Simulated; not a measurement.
# HfS (P-6m2): relaxation of cell and atoms with B3LYP

Aim: the relaxation of cell and atoms of HfS with B3LYP.

Program: an electronic-structure code. These are calculated values, not measurements. Logs are shortened: lines on timing, memory, paths and dates and some standing lists are left out, and cuts for length are marked.

### 1 Starting point

Symmetry: P-6m2, No. 187, hexagonal system. The conventional cell has a = 3.385 Å, b = 3.385 Å, c = 3.429 Å, α = 90.00°, β = 90.00°, γ = 120.00°. Around Hf (site symmetry -6m2) lie 6 S at 2.60 Å. S (site symmetry -6m2) has 6 Hf at 2.60 Å as nearest neighbours.

The cell comes from a database or a generator and needn't be the stable form of this composition.

### 2 Relaxation of cell and atoms, B3LYP

Contents of input.yaml:

```yaml
crystal:
  lattice:
    - [3.3851959966, 0.0, 0.0]
    - [-1.6925979983, 2.9316657298, 0.0]
    - [0.0, 0.0, 3.42923596]
  atoms:
    - { symbol: Hf, position: [0.0, 0.0, 0.0] }
    - { symbol: S, position: [0.6666666667, 0.3333333333, 0.5] }
hamiltonian:
  xc: b3lyp
  pseudopotentials: { kind: paw }
kpoints:
  mp_grid: { grid: [5, 5, 4] }
scf:
  occupations: { method: fermi_dirac, width: 0.05 }
output:
  forces: true
  stress: true
  eigenvalues: true
relax:
  f_tol: 0.01
  max_steps: 40
  cell: { stress_tol: 0.05 }
```

Potentials or basis: built-in PAW.

Command:

```
$ dft run input.yaml --threads 2 --pin off --max-ram 5632MiB --backend cpu --events-out ev --progress --plain --runs-dir out
```

What it wrote:

```text
Warning: RAYON_NUM_THREADS=2 ignored (pool sized by the plan → 2); use --threads N
Engine: dft, aarch64-unknown-linux-gnu
Pseudopotentials: kind: paw
Pseudopotential: Hf, paw, valence charge 26, recommended cutoff 420 eV (normal), Hf.paw
Pseudopotential: S, paw, valence charge 6, recommended cutoff 420 eV (normal), S.paw
Functional definition: B3LYP
  parameter a0 = 0.2
  parameter ax = 0.72
  parameter ac = 0.81
  exchange = (1 - a0 - ax)*slater_x + ax*b88_x + a0*exact_x
  correlation = (1 - ac)*vwn_rpa_c + ac*lyp_c
Crystal: 2 atoms, lattice volume = 34.033 Å³
Basis set: ecut = 420 eV, 671 PW (Γ), exchange–correlation on 48×48×48 points (8 copies of the dense FFT grid, shifted against one another)
Bands: 20, of which v1, the nominal top of the filled ones, is band 16 counted from 1 (15 counted from 0)
Symmetry: 12 space group operations
Space group: P-6m2 (ITA 187), of the structure as read, at distance tolerance 3.2e-5 Å
k-points: 15 of 100 (time reversal used)
Non-local potential: Hf, projectors of the file, l = 0: 3, l = 1: 2, l = 2: 2, l = 3: 3
Non-local potential: S, projectors of the file, l = 0: 2, l = 1: 2, l = 2: 2
PAW form: soft (Blöchl's): semilocal exchange-correlation on the pseudo side does not see the compensation charge
PAW frozen core: Hf, regenerated for the run's functional, and the local potential with it (the file was generated under x = pbe(κ = 0.804, μ = 0.2195149727645171), c = pbe(β = 0.06672455060314922))
PAW frozen core: S, regenerated for the run's functional, and the local potential with it (the file was generated under x = pbe(κ = 0.804, μ = 0.2195149727645171), c = pbe(β = 0.06672455060314922))
PAW one-centre angular grid: Hf, 590 points (default); XC on 64 Gauss nodes
PAW one-centre angular grid: S, 110 points (default); XC on 64 Gauss nodes
Initial density: superposition of atomic densities (neutral atoms: chi_scale 0, normalization atom), corrected by the library's trained network
Initial wavefunctions: pseudopotential atomic-orbital guess
Functional: x = 0.1 slater + 0.9 b88, c = 0.19 vwn_rpa + 0.81 lyp, warm-up for x = 0.08 slater + 0.72 b88 + 0.2 exact, c = 0.19 vwn_rpa + 0.81 lyp
SCF iter   1: F=—  HF=-16643.792294 eV  |F-HF|=—  |Δ(HF+E_count)|=         —  Δρ=1.27e-2  dr2=6.56e-2  ethr=1.77e-3  ⟨swp⟩=5.6  Hψ=1169  notcnv=0
preconditioner: auto → none  [insulator: Δε(μ)=0.426 eV  Ē_g=17.335 eV  σ=0.050 eV  W_gap=0.50  n_scr=8 (ndim 8)  ℏωp=34.9 eV  f_vac=0.000  D(μ)=0.20/eV (n_scr^D=0)]
SCF iter   2: F=—  HF=-16643.773723 eV  |F-HF|=—  |Δ(HF+E_count)|=   1.86e-2  Δρ=3.65e-3  dr2=7.01e-3  ethr=2.05e-4  ⟨swp⟩=3.8  Hψ=752  notcnv=0  defer=1
SCF iter   3: F=—  HF=-16643.772339 eV  |F-HF|=—  |Δ(HF+E_count)|=   1.38e-3  Δρ=1.84e-3  dr2=8.48e-4  ethr=2.19e-5  ⟨swp⟩=3.4  Hψ=720  notcnv=0
SCF iter   4: F=—  HF=-16643.772367 eV  |F-HF|=—  |Δ(HF+E_count)|=   2.83e-5  Δρ=9.00e-4  dr2=2.09e-4  ethr=2.65e-6  ⟨swp⟩=3.0  Hψ=679  notcnv=0
iter 5 solved again at ethr=4.58e-8 eV; its pass at ethr=6.52e-7 eV (dr2=1.47e-5 eV) is discarded
SCF iter   5: F=—  HF=-16643.772354 eV  |F-HF|=—  |Δ(HF+E_count)|=   1.31e-5  Δρ=2.77e-4  dr2=1.46e-5  ethr=4.58e-8  ⟨swp⟩=2.2  Hψ=1271  notcnv=0
SCF iter   6: F=—  HF=-16643.772362 eV  |F-HF|=—  |Δ(HF+E_count)|=   8.20e-6  Δρ=5.27e-5  dr2=4.19e-7  ethr=4.56e-8  ⟨swp⟩=3.0  Hψ=618  notcnv=0
SCF iter   7: F=—  HF=-16643.772363 eV  |F-HF|=—  |Δ(HF+E_count)|=   6.34e-7  Δρ=8.71e-6  dr2=1.07e-8  ethr=1.31e-9  ⟨swp⟩=4.2  Hψ=711  notcnv=0
SCF iter   8: F=—  HF=-16643.772363 eV  |F-HF|=—  |Δ(HF+E_count)|=   2.51e-8  Δρ=1.54e-6  dr2=7.22e-10  ethr=3.33e-11  ⟨swp⟩=4.1  Hψ=911  notcnv=0
SCF iter   9: F=—  HF=-16643.772363 eV  |F-HF|=—  |Δ(HF+E_count)|=  1.67e-10  Δρ=3.11e-7  dr2=2.44e-11  ethr=2.26e-12  ⟨swp⟩=3.6  Hψ=722  notcnv=0
SCF iter  10: F=-16643.772363 eV  HF=-16643.772363 eV  |F-HF|=7.28e-12  |Δ(HF+E_count)|=  1.09e-11  Δρ=3.48e-8  dr2=1.74e-13  ethr=1.00e-12  ⟨swp⟩=2.0  Hψ=544  notcnv=0
SCF 1 converged in 10 iterations: F = -16643.772363 eV  dr2 = 1.74e-13
Initial density: handed on by an earlier stage of this run
Initial wavefunctions: those handed on with the density
Functional: x = 0.08 slater + 0.72 b88 + 0.2 exact, c = 0.19 vwn_rpa + 0.81 lyp
Frozen-core exchange: fock
iter 1 solved again at ethr=1.69e-5 eV; its pass at ethr=1.00e-1 eV (dr2=5.39e-3 eV) is discarded
SCF iter   1: F=—  HF=-16643.403157 eV  |F-HF|=—  |Δ(HF+E_count)|=         —  Δρ=5.07e-3  dr2=6.89e-3  ethr=1.69e-5  ⟨swp⟩=5.1  Hψ=1709  notcnv=0
[... 178 lines left out ...]
relax step   5: F+E_penalty+E_count = -16643.41166521 eV  Δ(F+E_penalty+E_count) = -5.602e-6 eV  max|allowed force component| = 1.503e-17 eV/Å  Δτ_max = 0.0000 Å  P = -0.000 GPa  Ω = 35.489 Å³  energy of the carried Pulay correction = -4.003e-4 eV  (13 SCF iters, accepted)
Frozen-core exchange: fock
iter 1 solved again at ethr=6.33e-10 eV; its pass at ethr=1.00e-1 eV (dr2=2.02e-7 eV) is discarded
SCF iter   1: F=—  HF=-16643.412104 eV  |F-HF|=—  |Δ(HF+E_count)|=         —  Δρ=8.92e-5  dr2=3.92e-7  ethr=6.33e-10  ⟨swp⟩=17.3  Hψ=2271  notcnv=6
preconditioner: auto → none  [insulator: Δε(μ)=0.770 eV  Ē_g=20.850 eV  σ=0.050 eV  W_gap=0.50  n_scr=8 (ndim 8)  ℏωp=34.1 eV  f_vac=0.000  D(μ)=0.20/eV (n_scr^D=0)]
SCF iter   2: F=—  HF=-16643.412104 eV  |F-HF|=—  |Δ(HF+E_count)|=   1.60e-7  Δρ=4.31e-5  dr2=9.04e-8  ethr=6.33e-10  ⟨swp⟩=2.1  Hψ=542  notcnv=0
iter 3 solved again at ethr=1.39e-12 eV; its pass at ethr=2.76e-10 eV (dr2=4.43e-10 eV) is discarded
SCF iter   3: F=—  HF=-16643.412105 eV  |F-HF|=—  |Δ(HF+E_count)|=   6.85e-8  Δρ=1.31e-6  dr2=2.66e-9  ethr=1.39e-12  ⟨swp⟩=3.9  Hψ=1363  notcnv=0
SCF iter   4: F=—  HF=-16643.412105 eV  |F-HF|=—  |Δ(HF+E_count)|=   1.53e-9  Δρ=8.39e-7  dr2=2.18e-9  ethr=1.39e-12  ⟨swp⟩=4.0  Hψ=909  notcnv=0
SCF iter   5: F=—  HF=-16643.412105 eV  |F-HF|=—  |Δ(HF+E_count)|=  3.27e-11  Δρ=2.81e-7  dr2=2.11e-9  ethr=1.00e-12  ⟨swp⟩=2.0  Hψ=541  notcnv=0
SCF iter   6: F=—  HF=-16643.412105 eV  |F-HF|=—  |Δ(HF+E_count)|=   5.88e-8  Δρ=1.01e-6  dr2=4.28e-10  ethr=1.00e-12  ⟨swp⟩=5.3  Hψ=1045  notcnv=0
SCF iter   7: F=-16643.412105 eV  HF=-16643.412105 eV  |F-HF|=2.26e-10  |Δ(HF+E_count)|=  3.06e-10  Δρ=3.72e-7  dr2=2.71e-11  ethr=1.00e-12  ⟨swp⟩=3.7  Hψ=760  notcnv=0
SCF 20 stopped early in 7 iterations: F = -16643.412105 eV  dr2 = 2.71e-11
hybrid outer 1: dexx = +9.660e-7 eV, tail = 1.28e-7 eV
Frozen-core exchange: fock
SCF iter   1: F=—  HF=-16643.412106 eV  |F-HF|=—  |Δ(HF+E_count)|=         —  Δρ=1.75e-6  dr2=2.19e-10  ethr=2.00e-9  ⟨swp⟩=12.1  Hψ=917  notcnv=0
preconditioner: auto → none  [insulator: Δε(μ)=0.770 eV  Ē_g=20.265 eV  σ=0.050 eV  W_gap=0.50  n_scr=8 (ndim 8)  ℏωp=34.1 eV  f_vac=0.000  D(μ)=0.20/eV (n_scr^D=0)]
SCF iter   2: F=-16643.412106 eV  HF=-16643.412106 eV  |F-HF|=1.09e-11  |Δ(HF+E_count)|=  3.64e-11  Δρ=2.46e-7  dr2=8.22e-12  ethr=1.00e-12  ⟨swp⟩=3.2  Hψ=663  notcnv=0
SCF 21 converged in 2 iterations: F = -16643.412106 eV  dr2 = 8.22e-12
  Residual-converged pass: ⟨swp⟩=4.7  Hψ=1032  notcnv=0  max |occ|·‖R‖ = 8.6e-9 eV (tolerance 1.0e-8 eV)  dr2=8.03e-12  dr2_onsite=3.09e-12  max |Δocc| = 2.8e-13
hybrid outer 2: dexx = +8.808e-11 eV, tail = 6.70e-11 eV, Δε = 6.31e-5 eV (about 5.41e-6 eV left of the loop's levels)
relax step   6: F+E_penalty+E_count = -16643.41210553 eV  Δ(F+E_penalty+E_count) = -4.403e-4 eV  max|allowed force component| = 1.503e-17 eV/Å  Δτ_max = 0.0000 Å  P = +0.006 GPa  Ω = 35.489 Å³  stress off target by 6.84e-3 GPa  SCF on the basis re-selected at this cell (its energy is not comparable with the rows above)  (9 SCF iters)
basis re-selected at this cell: Δ(F+E_penalty+E_count) = -4.403e-4 eV, ΔP = +0.006 GPa vs the last step (what re-selecting the basis moved, of the pressure what is left beyond the Pulay correction that the steps carried, after the strain that the cell walked since its last selection, with what the two solves' SCF thresholds leave and, on support functions, any second-order correction that the steps lacked; it is no measure of the basis error at this ecutwfc). This SCF's stress stands 6.84e-3 GPa from its target on what of the cell is left free (relax.cell.stress_tol is 5.00e-2 GPa) and its largest allowed force component is 1.50e-17 eV/Å (relax.f_tol is 1.00e-2 eV/Å): within both
hybrid SCF converged: 2 outer / 9 inner (+0 warm-up), last move |dexx| = 8.81e-11 eV, tail = 6.70e-11 eV
Stability not checked: this state was not tested for a lower state beside it, because the functional holds exact exchange (a hybrid, or Hartree-Fock), whose exchange loop this test does not read (fock_operator; see scf.lower_state_search)
Free energy (F): -16643.412106 eV
Frozen-core exchange: fock
Harris-Foulkes:  -16643.412106 eV  (|F-HF|=1.09e-11)
Internal energy: -16643.410719 eV  (E = F + TS)
E sigma→0 (E₀):  -16643.411412 eV
Entropy (-TS):   -0.001386 eV (-0.693 meV/atom)
Fermi energy:    18.261884 eV
--- Per-component energies (eV) ---
  E_band       = -56.565164
  E_kinetic    = 530.153895
  E_local      = -5769.680209  (includes V_loc(G=0)·N_el)
  E_nonlocal   = -1227.682245
  E_hartree    = 2698.759836
  E_xc         = -323.922054
  E_vxc        = -286.204146  (∫ρ·V_xc dr)
  E_exx        = -111.814773  (= α·E_x^exact, valence–valence)
  E_paw        = -7495.232842  (= ΣΔE_a)
  E_vpaw       = 1522.957451  (= ΣTr[D̂ρ^β])
  E_aug_tail   = 0.000000  (compensation charges beyond the density's cutoff)
  E_ewald      = -4945.086557
  E_core_change = 1.094231  (= ΣΔE_core)
  E_smearing   = -0.001386  (= −TS)
  E_closure    = 0.000000  (closes the sum)
  Σ components = -16643.412106   (vs F -16643.412106, Δ=3.64e-12)
--- Forces (eV/Å), atoms counted from 1 ---
  atom   1  Hf     0.00000000     0.00000000     0.00000000
  atom   2  S      0.00000000     0.00000000     0.00000000
  max |Σ_I F_I| component: 8.10e-17 eV/Å
--- Stress (GPa, compression-positive) ---
        0.006844       0.000000      -0.000000
        0.000000       0.006844       0.000000
       -0.000000       0.000000       0.003828
  P = ⅓ Tr σ = 0.0058 GPa (0.058 kbar)
--- Band table (eV; the first three rows and the last of 15) ---
  k-point 0: bands = ["-48.0354", "-15.6744", "-15.4205", "-15.4205", "0.0676", "2.0325", "2.0325", "2.0345", "2.0345", "2.0356", "2.0769", "2.1016", "13.2552", "13.2552", "13.3599", "14.4545", "20.0938", "21.2743", "21.2743", "21.4976"]
  k-point 1: bands = ["-48.0314", "-15.8077", "-15.4097", "-15.4097", "0.7303", "2.0262", "2.0262", "2.0299", "2.0434", "2.0434", "2.0791", "2.1019", "10.1677", "13.5038", "13.5038", "17.4916", "18.9758", "18.9758", "21.5721", "22.2243"]
  k-point 2: bands = ["-48.0281", "-15.9406", "-15.3990", "-15.3990", "1.5351", "2.0211", "2.0211", "2.0489", "2.0517", "2.0517", "2.0941", "2.1021", "8.2273", "13.7276", "13.7276", "18.2619", "18.2619", "20.4517", "20.8031", "20.8031"]
  k-point 14: bands = ["-48.0089", "-15.8377", "-15.7141", "-15.5579", "1.6093", "2.0352", "2.0376", "2.0388", "2.0434", "2.0686", "2.0862", "2.3387", "10.1998", "10.4957", "12.0349", "16.8021", "22.0271", "22.1656", "22.6543", "23.3520"]
--- Relaxed structure (5 steps of the walk, 5 accepted, 1 SCFs on fresh bases) ---
  F+E_penalty+E_count = -16643.41210553 eV   max|allowed force component| = 1.503e-17 eV/Å   (the final SCF, on the basis selected at the relaxed cell)
  cell:  # Å, volume = 35.4895 Å³
    - [3.429074178285512, 1.716870908825968e-32, -2.682447071464436e-34]
    - [-1.714537089142756, 2.969665349856502, 1.586835875400977e-18]
    - [-2.7173445695824032e-34, 1.8561579484277017e-18, 3.4850996487024766]
  atoms:
    - { symbol: Hf, position: [-3.700743415524894e-17, -7.708101842672163e-33, -7.79248739079853e-34] }
    - { symbol: S, position: [0.6666666666666667, 0.33333333333333337, 0.5] }
```

Run time: 82 s. Hardware: 2 threads of Arm Neoverse V1, shared host; peak memory 0.73 GiB.

What came out:

```yaml
Free_energy: -16643.4121 eV
Relaxed_volume: 17.74 Å³/atom
Relaxed_cell: a = 3.429 Å, b = 3.429 Å, c = 3.485 Å, α = 90.00°, β = 90.00°, γ = 120.00°
Space_group_after_relaxing_to_0.05_Å: P-6m2 (No. 187)
Energy_gained_by_relaxing: 15.0 meV/atom
Ionic_steps: 6
Pressure_after_relaxing: 0.0 GPa
Band_gap_on_the_k_mesh: none (metal or under the smearing width)
```

Step by step:
| step | energy change (eV) | largest force (eV/Å) | volume (Å³) |
| --- | --- | --- | --- |
| 1 | 0.0000 | 0.0000 | 34.03 |
| 2 | -0.0093 | 0.0000 | 36.66 |
| 3 | -0.0289 | 0.0000 | 35.58 |
| 4 | -0.0295 | 0.0000 | 35.50 |
| 5 | -0.0295 | 0.0000 | 35.49 |
| 6 | -0.0300 | 0.0000 | 35.49 |

Final structure:
```yaml
crystal:
  lattice:
    - [3.42907, 0.00000, 0.00000]
    - [-1.71454, 2.96967, 0.00000]
    - [0.00000, 0.00000, 3.48510]
  atoms:
    - { symbol: Hf, position: [0.00000, 0.00000, 0.00000] }
    - { symbol: S, position: [0.66667, 0.33333, 0.50000] }
```

Levels at points of the mesh, in eV from the Fermi level:
```tsv
k point	band 12	band 13	band 14	band 15	band 16	band 17	band 18	band 19	band 20
(0.00, 0.00, 0.00)	-16.16	-5.01	-5.01	-4.90	-3.81	1.83	3.01	3.01	3.24
(0.00, 0.00, -0.50)	-16.16	-10.03	-4.53	-4.53	0.00	0.00	2.19	2.54	2.54
```

Caveat: the k mesh is coarse (spacing up to 0.46 Å⁻¹), so the values aren't converged, least of all with exact exchange; the plane-wave basis is chosen anew once the cell has moved, so the energies of steps on either side of that aren't comparable; the PAW data sets come from PBE, with cores solved anew for the run's functional, which leaves a small shift of forces and pressure. The run has no spin-orbit coupling, so splittings on Hf are missing.
